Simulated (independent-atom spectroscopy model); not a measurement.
**Electron backscattering and penetration of La₄Se₃O₄**

Material: La₄Se₃O₄, density 6.151 g/cm³ (from a cell in the Crystallography Open Database). Monte Carlo simulation with 6000 electron tracks, free-atom Dirac elastic cross sections and the Joy-Luo stopping power; no straggling, secondaries or channelling.

Beam tilt 30° from the normal.

```csv
beam (keV),backscatter coefficient,mean exit energy / beam energy,depth holding 99 % of tracks (nm),median deposition depth (nm),radius holding 90 % of exits (nm)
2,0.40,0.72,48,13,23
7,0.41,0.73,290,83,150
30,0.43,0.75,2900,840,1600
```

Run: 1.4 s of CPU time on 1 thread of Intel(R) Xeon(R) Processor @ 2.60GHz (shared host), peak memory 0.87 GiB.
